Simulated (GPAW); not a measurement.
Runs of GPAW 26.7.0 on CdSe (Cadmoselite). It takes space group P6_3mc (No. 186, hexagonal). Conventional cell: a = 4.300 Å, b = 4.300 Å, c = 7.020 Å, α = 90.00°, β = 90.00°, γ = 120.00°. Around Cd (site symmetry 3m) lie 4 Se at 2.61 to 2.70 Å. Around Se (site symmetry 3m) lie 4 Cd at 2.61 to 2.70 Å. 

```tsv
task	level	potentials or basis	spin	cell	k mesh	cutoff (eV)	smearing	band path	band points	spin axis theta (degrees)	spin axis phi (degrees)	optimizer	gap on the mesh (eV)	pressure (GPa)	relaxed volume (Å³/atom)	largest force (eV/Å)
band structure	WC	PAW data sets generated in the run's folder for this functional, pw	SOC, no magnetisation	as given	5 × 5 × 3	600	fermi-dirac 0.05 eV	GMKGALHA,LM,KH	100	0	0	-	0.42	0.1	-	(a)
relaxation of cell and atoms	BP86+D3	PAW data sets generated in the run's folder for this functional, pw	off	relaxed	5 × 5 × 3	600	fermi-dirac 0.05 eV	-	-	-	-	BFGS	(c)	0.0	27.30	-
single point	LDA	the program's PAW data sets (release 1.2.1) made for this functional, pw	off	as given	6 × 6 × 3	450	fermi-dirac 0.01 eV	-	-	-	-	-	0.42	(b)	-	0.25
relaxation of cell and atoms	PBEsol+D3(BJ)	PAW data sets generated in the run's folder for this functional, pw	off	relaxed	5 × 5 × 3	600	fermi-dirac 0.05 eV	-	-	-	-	BFGS	0.60	0.0	27.18	-
```

Problem. Fill in the values left out.

Solution. (a) 0.27; (b) -2.8; (c) 0.66.

Caveats: the real-space grid changes only in steps as the cell moves (some runs); spin-orbit coupling was added after a scalar SCF, so levels and gaps hold it while energy, forces, pressure and moments don't (some runs); this program's spin-orbit splittings come out too wide for heavy elements (some runs); the cutoff is short for stress and forces, so pressures can be off by a GPa or more (some runs).

A k mesh can miss the band edges, and rows without SOC leave out spin-orbit coupling on Cd, Se.

Runs at the PBE level aren't shown here.

Wall time of the runs with 4 atoms in the input: LDA single point, 22 s; BP86+D3 cell relaxation, 1.8 min; WC band structure with spin-orbit coupling, 2.9 min; PBEsol+D3(BJ) cell relaxation, 3.5 min. They ran on one thread of Arm Neoverse V2. This isn't a like-for-like benchmark. The hosts were shared, so the times are rough.
